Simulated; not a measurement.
# Band table of InTe

```
In Te
1.0
     3.88236    0.00000    0.00000
     0.00000    3.88236    0.00000
     0.00000    0.00000    3.88236
In Te
1 1
Direct
  0.00000 0.00000 0.00000
  0.50000 0.50000 0.50000
```

Atom numbers follow the list: In1, Te2.

The cell is the one relaxed in the Materials Project (mp-2819), not relaxed further here; entries there can be hypothetical.

Spin–orbit coupling is left out, though it moves levels of the heavy atoms by tenths of an eV or more.

The calculation used DFT, PBEsol, all-electron LAPW, scalar-relativistic.

Sampling and basis: a Γ-centred 11×11×11 k mesh, Fermi–Dirac smearing of 0.05 eV, basis error target 0.5 meV/atom, no spin polarisation.

Path points, in fractions of the reciprocal vectors: Γ (0.000, 0.000, 0.000), X (0.000, 0.500, 0.000), M (0.500, 0.500, 0.000), R (0.500, 0.500, 0.500). Levels in eV from the Fermi level; bands 14 to 25, counted from the lowest band of the run. The gap is zero.

```
# k(1/Å) point b14 b15 b16 b17 b18 b19 b20 b21 b22 b23 b24 b25
0.000 Γ -14.26 -14.26 -14.17 -14.17 -14.17 -12.01 -3.23 -1.23 -1.23 -1.23 4.21 4.21
0.058 - -14.26 -14.26 -14.17 -14.17 -14.17 -12.00 -3.29 -1.22 -1.22 -1.20 4.22 4.28
0.116 - -14.26 -14.26 -14.17 -14.17 -14.17 -11.98 -3.48 -1.19 -1.19 -1.12 4.25 4.46
0.173 - -14.26 -14.25 -14.17 -14.17 -14.17 -11.93 -3.75 -1.13 -1.13 -1.01 4.30 4.72
0.231 - -14.26 -14.25 -14.18 -14.18 -14.17 -11.87 -4.08 -1.06 -1.06 -0.87 4.37 4.96
0.289 - -14.26 -14.24 -14.18 -14.18 -14.17 -11.79 -4.43 -0.96 -0.96 -0.72 4.46 4.98
0.347 - -14.26 -14.23 -14.18 -14.18 -14.17 -11.70 -4.80 -0.85 -0.85 -0.56 4.57 4.73
0.405 - -14.26 -14.22 -14.19 -14.19 -14.17 -11.60 -5.16 -0.72 -0.72 -0.38 4.34 4.69
0.462 - -14.26 -14.21 -14.19 -14.19 -14.17 -11.50 -5.51 -0.59 -0.59 -0.18 3.91 4.83
0.520 - -14.26 -14.20 -14.20 -14.20 -14.17 -11.39 -5.83 -0.45 -0.45 0.05 3.48 4.79
0.578 - -14.26 -14.20 -14.20 -14.20 -14.17 -11.28 -6.11 -0.31 -0.31 0.29 3.04 4.49
0.636 - -14.26 -14.20 -14.20 -14.19 -14.17 -11.19 -6.35 -0.18 -0.18 0.55 2.63 4.23
0.694 - -14.26 -14.20 -14.20 -14.19 -14.17 -11.11 -6.53 -0.08 -0.08 0.84 2.23 4.04
0.751 - -14.26 -14.21 -14.21 -14.18 -14.17 -11.06 -6.64 -0.01 -0.01 1.15 1.85 3.91
0.809 X -14.26 -14.21 -14.21 -14.18 -14.17 -11.04 -6.68 0.01 0.01 1.47 1.50 3.87
0.867 - -14.26 -14.21 -14.21 -14.18 -14.17 -11.03 -6.67 -0.15 0.02 1.41 1.62 3.88
0.925 - -14.25 -14.21 -14.21 -14.18 -14.17 -11.01 -6.63 -0.52 0.03 1.15 1.93 3.92
0.983 - -14.25 -14.22 -14.20 -14.18 -14.17 -10.96 -6.56 -0.96 0.06 0.78 2.28 3.99
1.040 - -14.25 -14.23 -14.20 -14.17 -14.17 -10.90 -6.47 -1.42 0.09 0.35 2.62 4.08
1.098 - -14.24 -14.24 -14.20 -14.18 -14.17 -10.83 -6.36 -1.88 -0.12 0.13 2.94 4.19
1.156 - -14.25 -14.24 -14.20 -14.18 -14.17 -10.75 -6.21 -2.32 -0.61 0.17 3.23 4.33
1.214 - -14.26 -14.23 -14.20 -14.18 -14.16 -10.65 -6.04 -2.73 -1.09 0.22 3.51 4.49
1.272 - -14.27 -14.23 -14.20 -14.18 -14.15 -10.56 -5.85 -3.11 -1.57 0.27 3.78 4.61
1.329 - -14.28 -14.22 -14.20 -14.19 -14.15 -10.46 -5.63 -3.45 -2.04 0.32 4.04 4.72
1.387 - -14.29 -14.22 -14.20 -14.19 -14.14 -10.37 -5.38 -3.74 -2.50 0.36 4.30 4.82
1.445 - -14.30 -14.22 -14.20 -14.19 -14.13 -10.29 -5.11 -3.97 -2.93 0.40 4.56 4.91
1.503 - -14.30 -14.22 -14.20 -14.19 -14.13 -10.23 -4.82 -4.15 -3.34 0.43 4.79 4.99
1.561 - -14.31 -14.22 -14.20 -14.20 -14.13 -10.19 -4.51 -4.25 -3.72 0.45 4.98 5.03
1.618 M -14.31 -14.22 -14.20 -14.20 -14.13 -10.18 -4.29 -4.29 -3.97 0.46 5.05 5.05
1.700 - -14.30 -14.22 -14.20 -14.20 -14.13 -10.21 -4.61 -4.26 -3.56 0.44 4.87 5.07
1.782 - -14.30 -14.22 -14.20 -14.19 -14.13 -10.29 -4.95 -4.19 -2.94 0.40 4.46 5.12
1.864 - -14.29 -14.22 -14.19 -14.19 -14.14 -10.41 -5.19 -4.06 -2.23 0.33 3.99 5.12
1.945 - -14.27 -14.22 -14.19 -14.19 -14.15 -10.58 -5.32 -3.89 -1.47 0.22 3.52 5.00
2.027 - -14.26 -14.23 -14.19 -14.19 -14.17 -10.78 -5.36 -3.68 -0.67 0.07 3.07 4.97
2.109 - -14.24 -14.23 -14.19 -14.19 -14.18 -10.99 -5.30 -3.42 -0.12 0.11 2.68 5.05
2.191 - -14.24 -14.22 -14.20 -14.19 -14.18 -11.20 -5.16 -3.12 -0.32 0.74 2.50 5.22
2.272 - -14.24 -14.21 -14.21 -14.18 -14.18 -11.39 -4.95 -2.80 -0.52 0.88 2.83 5.47
2.354 - -14.25 -14.23 -14.20 -14.18 -14.18 -11.57 -4.68 -2.46 -0.72 0.60 3.57 5.73
2.436 - -14.25 -14.24 -14.19 -14.18 -14.17 -11.73 -4.36 -2.11 -0.89 0.17 4.33 5.41
2.518 - -14.26 -14.25 -14.18 -14.17 -14.17 -11.85 -4.00 -1.78 -1.04 -0.29 4.56 5.00
2.599 - -14.26 -14.26 -14.17 -14.17 -14.17 -11.94 -3.65 -1.50 -1.14 -0.73 4.40 4.60
2.681 - -14.26 -14.26 -14.17 -14.17 -14.17 -11.99 -3.35 -1.30 -1.21 -1.09 4.26 4.32
2.763 Γ -14.26 -14.26 -14.17 -14.17 -14.17 -12.01 -3.23 -1.23 -1.23 -1.23 4.21 4.21
2.863 - -14.26 -14.26 -14.17 -14.17 -14.17 -11.98 -3.41 -1.29 -1.29 -0.98 4.33 4.33
2.963 - -14.26 -14.26 -14.17 -14.17 -14.17 -11.90 -3.78 -1.45 -1.45 -0.38 4.63 4.63
3.063 - -14.25 -14.25 -14.18 -14.18 -14.18 -11.77 -4.17 -1.68 -1.68 0.34 5.04 5.04
3.163 - -14.24 -14.24 -14.19 -14.18 -14.18 -11.59 -4.50 -1.93 -1.93 1.03 4.28 5.20
3.263 - -14.22 -14.22 -14.20 -14.19 -14.19 -11.36 -4.76 -2.17 -2.17 1.33 3.94 4.73
3.363 - -14.22 -14.21 -14.21 -14.20 -14.20 -11.10 -4.92 -2.38 -2.38 0.98 4.02 4.02
3.464 - -14.23 -14.21 -14.21 -14.19 -14.19 -10.83 -4.98 -2.55 -2.55 0.33 3.27 3.27
3.564 - -14.24 -14.21 -14.21 -14.18 -14.18 -10.55 -4.92 -2.66 -2.66 -0.35 2.54 2.54
3.664 - -14.25 -14.22 -14.22 -14.16 -14.16 -10.31 -4.72 -2.73 -2.73 -0.97 1.86 1.86
3.764 - -14.25 -14.23 -14.23 -14.15 -14.15 -10.10 -4.38 -2.74 -2.74 -1.49 1.25 1.25
3.864 - -14.25 -14.24 -14.24 -14.14 -14.14 -9.95 -3.91 -2.71 -2.71 -1.91 0.73 0.73
3.964 - -14.25 -14.24 -14.24 -14.13 -14.13 -9.84 -3.34 -2.65 -2.65 -2.20 0.31 0.31
4.064 - -14.25 -14.25 -14.25 -14.13 -14.13 -9.79 -2.79 -2.60 -2.60 -2.37 0.04 0.04
4.164 R -14.25 -14.25 -14.25 -14.12 -14.12 -9.77 -2.57 -2.57 -2.57 -2.35 -0.05 -0.05
4.246 - -14.25 -14.25 -14.25 -14.13 -14.12 -9.78 -2.70 -2.62 -2.55 -2.39 -0.03 0.08
4.328 - -14.25 -14.25 -14.24 -14.13 -14.13 -9.82 -3.11 -2.74 -2.49 -2.35 0.06 0.44
4.410 - -14.25 -14.24 -14.24 -14.14 -14.13 -9.88 -3.61 -2.86 -2.39 -2.23 0.20 0.96
4.491 - -14.26 -14.24 -14.23 -14.15 -14.13 -9.97 -4.11 -2.93 -2.24 -2.06 0.39 1.58
4.573 - -14.26 -14.24 -14.22 -14.16 -14.14 -10.08 -4.59 -2.93 -2.06 -1.85 0.64 2.25
4.655 - -14.26 -14.23 -14.21 -14.18 -14.14 -10.21 -5.02 -2.84 -1.84 -1.58 0.93 2.92
4.737 - -14.25 -14.23 -14.20 -14.19 -14.15 -10.35 -5.41 -2.66 -1.59 -1.26 1.28 3.51
4.818 - -14.25 -14.22 -14.21 -14.19 -14.16 -10.50 -5.75 -2.40 -1.32 -0.89 1.66 3.88
4.900 - -14.24 -14.22 -14.22 -14.19 -14.16 -10.64 -6.03 -2.06 -1.03 -0.48 2.08 3.86
4.982 - -14.23 -14.23 -14.21 -14.18 -14.17 -10.78 -6.26 -1.66 -0.73 -0.03 2.53 3.50
5.063 - -14.24 -14.22 -14.21 -14.18 -14.17 -10.89 -6.45 -1.19 -0.45 0.44 2.93 2.98
5.145 - -14.25 -14.21 -14.21 -14.18 -14.17 -10.97 -6.58 -0.70 -0.21 0.92 2.31 3.41
5.227 - -14.26 -14.21 -14.21 -14.18 -14.17 -11.02 -6.65 -0.23 -0.05 1.32 1.75 3.74
5.309 X -14.26 -14.21 -14.21 -14.18 -14.17 -11.04 -6.68 0.01 0.01 1.47 1.50 3.87
6.453 R -14.25 -14.25 -14.25 -14.12 -14.12 -9.77 -2.57 -2.57 -2.57 -2.35 -0.05 -0.05
6.511 - -14.25 -14.25 -14.25 -14.13 -14.12 -9.77 -2.62 -2.62 -2.54 -2.39 0.01 0.01
6.569 - -14.25 -14.25 -14.25 -14.13 -14.12 -9.79 -2.74 -2.74 -2.52 -2.46 0.20 0.20
6.627 - -14.26 -14.24 -14.24 -14.13 -14.12 -9.82 -2.91 -2.91 -2.69 -2.32 0.49 0.49
6.684 - -14.26 -14.24 -14.24 -14.14 -14.12 -9.86 -3.10 -3.10 -2.88 -2.14 0.84 0.84
6.742 - -14.27 -14.23 -14.23 -14.15 -14.12 -9.90 -3.30 -3.30 -3.07 -1.90 1.24 1.24
6.800 - -14.27 -14.23 -14.23 -14.16 -14.12 -9.94 -3.49 -3.49 -3.25 -1.63 1.68 1.68
6.858 - -14.28 -14.22 -14.22 -14.17 -14.13 -9.99 -3.67 -3.67 -3.41 -1.33 2.15 2.15
6.915 - -14.28 -14.22 -14.22 -14.18 -14.13 -10.03 -3.83 -3.83 -3.56 -1.01 2.64 2.64
6.973 - -14.29 -14.21 -14.21 -14.19 -14.13 -10.07 -3.96 -3.96 -3.68 -0.67 3.14 3.14
7.031 - -14.30 -14.21 -14.21 -14.20 -14.13 -10.11 -4.08 -4.08 -3.79 -0.34 3.65 3.65
7.089 - -14.30 -14.21 -14.20 -14.20 -14.13 -10.14 -4.17 -4.17 -3.87 -0.03 4.14 4.14
7.147 - -14.30 -14.21 -14.20 -14.20 -14.13 -10.16 -4.24 -4.24 -3.92 0.22 4.58 4.58
7.204 - -14.31 -14.21 -14.20 -14.20 -14.13 -10.17 -4.28 -4.28 -3.96 0.39 4.92 4.92
7.262 M -14.31 -14.22 -14.20 -14.20 -14.13 -10.18 -4.29 -4.29 -3.97 0.46 5.05 5.05
```

Time and hardware: the run behind this (2 atoms in its input) took 26 s on one thread of Arm Neoverse V2. The command was `dft run input.yaml --threads 1 --pin off --max-ram 2048MiB --backend cpu --events-out ev --progress --plain --runs-dir out`. The host was shared, and the program was a development build.
